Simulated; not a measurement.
## Calculated ⁵⁷Fe Mössbauer parameters for FeF3

Cell: a computed structure from the Materials Project (it need not be an observed phase), taken as it stands.

```cif
data_FeF3
_symmetry_space_group_name_H-M 'Fd-3m:1'
_symmetry_Int_Tables_number 227
_cell_length_a 10.3453
_cell_length_b 10.3453
_cell_length_c 10.3453
_cell_angle_alpha 90.000
_cell_angle_beta 90.000
_cell_angle_gamma 90.000
loop_
_atom_site_label
_atom_site_type_symbol
_atom_site_symmetry_multiplicity
_atom_site_Wyckoff_symbol
_atom_site_fract_x
_atom_site_fract_y
_atom_site_fract_z
Fe Fe 16 d 0.3750 0.3750 0.6250
F F 48 f 0.8136 0.5000 0.0000
```

One atom of each set is listed; the run and its k-mesh use a cell of 16 atoms with edges of 7.32, 7.32, 7.32 Å.

Level of theory: DFT, PBE, plane waves and PAW, scalar-relativistic, collinear spin, 420 eV cutoff, Γ-centred 4×4×4 k-points, Fermi–Dirac smearing 0.02 eV. Start moments as typed (μB): 5 on each Fe, none on the rest. The program fits them to the shells of the files, so those used differ somewhat.

Isomer shifts (against α-Fe) follow from the electron density at the nucleus, δ = α(ρ − ρ₀), with α = -0.366 mm s⁻¹ a₀³ and ρ₀ = 14904.00 a₀⁻³ from a line fitted to 10 measured compounds at this level of theory (rms miss 0.11 mm/s). ΔE_Q = ½eQV_zz(1 + η²/3)^½ with Q = 0.160 b for the 14.4 keV state. B_c is the Fermi-contact field along the atom's own moment; orbital and dipolar fields are not included.

Question: Where do the absorption lines lie when the magnetic splitting is averaged out (above the ordering temperature, with the gradients of this state)?

Answer: Fe (4 atoms a cell): δ = 0.66, |ΔE_Q| = 0.19 mm/s, a doublet at 0.56 and 0.75 mm/s.

Question: And the six lines of Fe from the contact field alone, leaving the quadrupole term aside?

Answer: With |B_c| = 32.2 T and nuclear moments 0.090604 and -0.15532 μN the lines lie at -4.54, -2.35, -0.16, 1.48, 3.67, 5.86 mm/s, in the ratio 3:2:1:1:2:3 for a powder.

The largest force is 0.3 eV/Å, so the atoms aren't at the calculated equilibrium and relaxing them would move these values. Runs of this kind can end above the lowest electronic state. With these PAW files V_zz is typically within 2 to 3 % of all-electron values, but misses above 10 % occur on Fe. With a gap of 0.3 eV on this mesh, the gradients can still move by some per cent as the k-mesh gets denser. Measured FeF3 orders antiferromagnetically, but in this run all moments are parallel, as the start or the cell imposes: fields and spin densities carried over to other atoms belong to this order alone, and gaps, moments and gradients can differ too. Semilocal functionals underestimate the core's spin polarisation, so contact fields of ionic iron come out too small in magnitude.

The run took 76 s of wall time (74 s of CPU time) and 0.85 GiB at its peak, on 1 thread of Intel Xeon Processor @ 2.70GHz (x86_64; 62 cores open to the job, memory cap 3.0 GiB, no GPU), a shared host with a load of 0.6 a core.
